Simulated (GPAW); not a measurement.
Runs of GPAW 26.7.0 on SiC. Symmetry: P6_3mc, No. 186, hexagonal system. The conventional cell has a = 3.076 Å, b = 3.076 Å, c = 10.071 Å, α = 90.00°, β = 90.00°, γ = 120.00°. Si (site symmetry 3m) has 4 C at 1.88 to 1.89 Å as nearest neighbours. Si (site symmetry 3m) has 4 C at 1.88 to 1.89 Å as nearest neighbours. Around C (site symmetry 3m) lie 4 Si at 1.88 to 1.89 Å. Around C (site symmetry 3m) lie 4 Si at 1.88 to 1.89 Å. The cell is a database's computed one.

| task | level | potentials or basis | cell | k mesh | cutoff (eV) | band path | band points | eigensolver | optimizer | fmax | mesh quality | gap on the mesh (eV) | pressure (GPa) | largest force (eV/Å) |
| --- | --- | --- | --- | --- | --- | --- | --- | --- | --- | --- | --- | --- | --- | --- |
| band structure | vdW-DF2 | GPAW PAW data sets (gpaw-data 1.2.1), pw | as given | 6 × 6 × 2 | 800 | GMKGALHA,LM,KH | 100 | - | - | - | coarse | 2.73 | - | 0.03 |
| band structure | OLYP | PAW data sets generated in the run's folder for this functional, pw | as given | 6 × 6 × 2 | 800 | GMKGALHA,LM,KH | 60 | davidson | - | - | coarse | 2.28 | 3.8 | 0.02 |
| band structure | PBE | SG15 ONCV 1.2, pw | as given | 6 × 6 × 2 | 1100 | GMKGALHA,LM,KH | 100 | - | - | - | coarse | 2.25 | (a) | 0.01 |
| relaxation of cell and atoms | r2SCAN+D4 | GPAW PAW data sets (gpaw-data 1.2.1), pw | relaxed | 6 × 6 × 2 | 800 | - | - | - | BFGS | 0.05 eV/Å | coarse | 2.63 | 0.1 | 0.01 |
| band structure | PBEsol | PAW data sets generated in the run's folder for this functional, pw | as given | 6 × 6 × 2 | 800 | GMKGALHA,LM,KH | 100 | - | - | - | coarse | 2.11 | 1.7 | - |
| band structure | revPBE | the program's PAW data sets (release 1.2.1) made for this functional, pw | as given | 6 × 6 × 2 | 800 | GMKGALHA,LM,KH | 80 | - | - | - | coarse | (b) | 7.7 | - |
| wannier90 | optB88-vdW | GPAW PAW data sets (gpaw-data 1.2.1), pw | as given | 10 × 10 × 3 | 800 | GMKGALHA,LM,KH | - | - | - | - | not flagged | 2.39 | - | 0.02 |

Alike in all rows: no spin polarisation; smearing fermi-dirac 0.05 eV.

Fill in the values left out.

(a) 4.1; (b) 2.22.

Caveats: the PAW data sets were made with another functional, which shifts forces and pressure a little (some runs); the real-space grid changes only in steps as the cell moves (some runs); with rounded positions the older calculator's symmetry can spoil forces and stress (some runs); the Wannier interpolation is poor (some runs).

A k mesh can miss the band edges.

Not every run made on this cell is shown here.

Cost: 7 timed runs behind this (inputs of 8 atoms) took 86 s to 8.6 min of wall time each (median 3.5 min), on one thread of various Arm Neoverse and Intel Xeon processors. For example: r2SCAN+D4 cell relaxation, 86 s; vdW-DF2 band structure, 2.4 min; OLYP band structure, 2.8 min; revPBE band structure, 3.5 min; PBE band structure, 3.5 min; PBEsol band structure, 3.7 min. Each time covers all that its run computed. The hosts were shared with other jobs.
